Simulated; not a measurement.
**HfS3 under changes of volume**

One of the cells (20.993 Å³/atom); the others are scaled copies at fixed shape and fractional positions:

```
Hf S
1.0
     5.13401    0.00000    0.00000
     0.00000    3.59888    0.00000
    -1.20588    0.00000    9.08945
Hf S
2 6
Cartesian
  3.2474 0.8997 3.1690
  0.6807 2.6992 5.9205
  2.2129 2.6992 1.6184
  1.7153 0.8997 7.4711
  3.2481 2.6992 5.0165
  0.6800 0.8997 4.0730
  -0.3530 0.8997 7.4699
  4.2811 2.6992 1.6196
```

The cell is a database's computed one.

```yaml
Program: an electronic-structure code
Functional: LDA
Potentials_or_basis: built-in PAW
Cutoff: "420 eV (not typed: the program's choice for these potentials)"
k_mesh: 5 × 7 × 3
Occupations: fermi-dirac, width 0.05 eV
Spin: no spin polarisation
```

```csv
volume (Å³/atom),energy over the lowest point (meV/atom),pressure (GPa),gap on the mesh (eV),largest force (eV/Å)
19.733,3.18,2.4,0.81,1.116
20.153,0.00,0.1,0.86,0.774
20.573,?,?,?,?
20.993,10.66,-4.0,0.94,0.296
21.413,23.36,-5.7,0.98,0.355
21.833,40.32,-7.2,1.01,0.558
22.252,61.11,-8.6,1.04,0.783
```

**Question.** What does the run at 20.573 Å³/atom give?

**Answer.** Energy over the lowest point 2.69 meV/atom; pressure -2.1 GPa; gap on the mesh 0.90 eV; largest force 0.481 eV/Å.

Worked out: A Birch-Murnaghan fit of order 3 (a polynomial in V^(-2/3)) to the other rows has its minimum at 20.16 Å³/atom with B0 = V·E''(V) = 107 GPa and B' = 4.1 at fixed shape and positions, which overstates the stiffness. It gives 2.69 meV/atom at 20.573 Å³/atom, against the run's 2.69, and -dE/dV = -2.1 GPa, against -2.1. A straight line through the other rows of the gap, of slope 1.92 eV per unit of ln V, gives 0.90 eV, against the run's 0.90.

Energies are extrapolated to zero smearing.

Caveats: odd divisions of the mesh miss points on the zone boundary, where band edges often lie, so the gap on the mesh can be too wide; spin-orbit coupling is left out, which moves the levels of the heavy elements; the PAW data sets come from PBE, with cores solved anew for the run's functional, which leaves a small shift of forces and pressure; forces of over 1 eV/Å show positions far from the minimum, so gaps and moduli don't describe the material at rest (some runs).

A mesh can miss the band edges.

Time and hardware: 7 timed runs behind this (LDA single point; inputs of 8 atoms) took 4.9 to 7.8 s of wall time each (median 5.7 s), on 4 threads of Arm Neoverse V1. Launch command: `dft run input.yaml --threads 4 --pin off --max-ram 11264MiB --backend cpu --events-out ev --progress --plain --runs-dir out`. The hosts were shared, so the times are rough. The program was a development build.
